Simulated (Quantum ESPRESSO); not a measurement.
A run of Quantum ESPRESSO 7.5 is set up as follows.

File pw.in:

```
&CONTROL
  calculation = 'scf'
  prefix = 'pwscf'
  outdir = './tmp'
  pseudo_dir = './pseudo'
  tprnfor = .true.
  tstress = .true.
  disk_io = 'low'
/
&SYSTEM
  ibrav = 0
  celldm(1) = 8
  nat = 6
  ntyp = 3
  ecutwfc = 45
  ecutrho = 360
  nbnd = 26
  occupations = 'smearing'
  smearing = 'fd'
  degauss = 0.00367493
/
&ELECTRONS
  conv_thr = 1.2d-09
  electron_maxstep = 120
  mixing_beta = 0.5
/
ATOMIC_SPECIES
Ba   137.3270 ba_pbesol_v1.uspp.F.UPF
Cl    35.4500 cl_pbesol_v1.4.uspp.F.UPF
H      1.0080 h_pbesol_v1.4.uspp.F.UPF
CELL_PARAMETERS alat
  1.0412390946688   0.0000000000000   0.0000000000000
  0.0000000000000   1.0412390946688   0.0000000000000
  0.0000000000000   0.0000000000000   1.7012259436943
ATOMIC_POSITIONS crystal
Ba     0.5000000000    0.0000000000    0.7850000000
Ba     0.0000000000    0.5000000000    0.2150000000
Cl     0.5000000000    0.0000000000    0.3500000000
Cl     0.0000000000    0.5000000000    0.6500000000
H      0.5000000000    0.5000000000    0.0000000000
H      0.0000000000    0.0000000000    0.0000000000
K_POINTS automatic
6 6 4 0 0 0
```

The input bands.in:

```
&CONTROL
  calculation = 'bands'
  prefix = 'pwscf'
  outdir = './tmp'
  pseudo_dir = './pseudo'
  disk_io = 'low'
  verbosity = 'high'
/
&SYSTEM
  ibrav = 0
  celldm(1) = 8
  nat = 6
  ntyp = 3
  ecutwfc = 45
  ecutrho = 360
  nbnd = 26
  occupations = 'smearing'
  smearing = 'fd'
  degauss = 0.00367493
/
&ELECTRONS
  conv_thr = 1d-08
  electron_maxstep = 120
  mixing_beta = 0.5
  diago_full_acc = .true.
  startingwfc = 'random'
/
ATOMIC_SPECIES
Ba   137.3270 ba_pbesol_v1.uspp.F.UPF
Cl    35.4500 cl_pbesol_v1.4.uspp.F.UPF
H      1.0080 h_pbesol_v1.4.uspp.F.UPF
CELL_PARAMETERS alat
  1.0412390946688   0.0000000000000   0.0000000000000
  0.0000000000000   1.0412390946688   0.0000000000000
  0.0000000000000   0.0000000000000   1.7012259436943
ATOMIC_POSITIONS crystal
Ba     0.5000000000    0.0000000000    0.7850000000
Ba     0.0000000000    0.5000000000    0.2150000000
Cl     0.5000000000    0.0000000000    0.3500000000
Cl     0.0000000000    0.5000000000    0.6500000000
H      0.5000000000    0.5000000000    0.0000000000
H      0.0000000000    0.0000000000    0.0000000000
K_POINTS crystal
60
 0.0000000000  0.0000000000  0.0000000000 1
 0.0000000000  0.0833333333  0.0000000000 1
 0.0000000000  0.1666666667  0.0000000000 1
 0.0000000000  0.2500000000  0.0000000000 1
 0.0000000000  0.3333333333  0.0000000000 1
 0.0000000000  0.4166666667  0.0000000000 1
 0.0000000000  0.5000000000  0.0000000000 1
 0.0833333333  0.5000000000  0.0000000000 1
 0.1666666667  0.5000000000  0.0000000000 1
 0.2500000000  0.5000000000  0.0000000000 1
 0.3333333333  0.5000000000  0.0000000000 1
 0.4166666667  0.5000000000  0.0000000000 1
 0.5000000000  0.5000000000  0.0000000000 1
 0.4444444444  0.4444444444  0.0000000000 1
 0.3888888889  0.3888888889  0.0000000000 1
 0.3333333333  0.3333333333  0.0000000000 1
 0.2777777778  0.2777777778  0.0000000000 1
 0.2222222222  0.2222222222  0.0000000000 1
 0.1666666667  0.1666666667  0.0000000000 1
 0.1111111111  0.1111111111  0.0000000000 1
 0.0555555556  0.0555555556  0.0000000000 1
 0.0000000000  0.0000000000  0.0000000000 1
 0.0000000000  0.0000000000  0.1250000000 1
 0.0000000000  0.0000000000  0.2500000000 1
 0.0000000000  0.0000000000  0.3750000000 1
 0.0000000000  0.0000000000  0.5000000000 1
 0.0000000000  0.0714285714  0.5000000000 1
 0.0000000000  0.1428571429  0.5000000000 1
 0.0000000000  0.2142857143  0.5000000000 1
 0.0000000000  0.2857142857  0.5000000000 1
 0.0000000000  0.3571428571  0.5000000000 1
 0.0000000000  0.4285714286  0.5000000000 1
 0.0000000000  0.5000000000  0.5000000000 1
 0.0714285714  0.5000000000  0.5000000000 1
 0.1428571429  0.5000000000  0.5000000000 1
 0.2142857143  0.5000000000  0.5000000000 1
 0.2857142857  0.5000000000  0.5000000000 1
 0.3571428571  0.5000000000  0.5000000000 1
 0.4285714286  0.5000000000  0.5000000000 1
 0.5000000000  0.5000000000  0.5000000000 1
 0.4500000000  0.4500000000  0.5000000000 1
 0.4000000000  0.4000000000  0.5000000000 1
 0.3500000000  0.3500000000  0.5000000000 1
 0.3000000000  0.3000000000  0.5000000000 1
 0.2500000000  0.2500000000  0.5000000000 1
 0.2000000000  0.2000000000  0.5000000000 1
 0.1500000000  0.1500000000  0.5000000000 1
 0.1000000000  0.1000000000  0.5000000000 1
 0.0500000000  0.0500000000  0.5000000000 1
 0.0000000000  0.0000000000  0.5000000000 1
 0.0000000000  0.5000000000  0.0000000000 1
 0.0000000000  0.5000000000  0.1250000000 1
 0.0000000000  0.5000000000  0.2500000000 1
 0.0000000000  0.5000000000  0.3750000000 1
 0.0000000000  0.5000000000  0.5000000000 1
 0.5000000000  0.5000000000  0.0000000000 1
 0.5000000000  0.5000000000  0.1250000000 1
 0.5000000000  0.5000000000  0.2500000000 1
 0.5000000000  0.5000000000  0.3750000000 1
 0.5000000000  0.5000000000  0.5000000000 1
```

Potentials or basis: GBRV 1.5 PBEsol.

Command:

```sh
$ OMP_NUM_THREADS=1 mpirun -n 2 pw.x -nk 2 -in pw.in > pw.out
$ OMP_NUM_THREADS=1 mpirun -n 2 pw.x -nk 2 -in bands.in > bands.out
```

Problem. Predict the pressure.

Solution. -1.4 GPa.

Problem. What does it give for the band gap on the k mesh?

Solution. 3.12 eV, direct.

Problem. Predict the largest force.

Solution. 0.292 eV/Å.

Problem. What does it give for the band gap along the path?

Solution. 3.12 eV, direct.

Stress tensor (GPa, compression positive):
```
-1.63  0.00  0.00
 0.00 -1.63  0.00
 0.00  0.00 -0.96
```

Caveat: spin-orbit coupling is left out, which moves the levels of the heavy elements. A hybrid or GW would open this gap; PBEsol tends to underestimate it.

Timing: the PBEsol band structure behind this (6 atoms in its input) took 73 s of wall time on 2 MPI ranks of Intel Xeon 6975P-C (Granite Rapids). The host was shared with other jobs, which can slow a run.
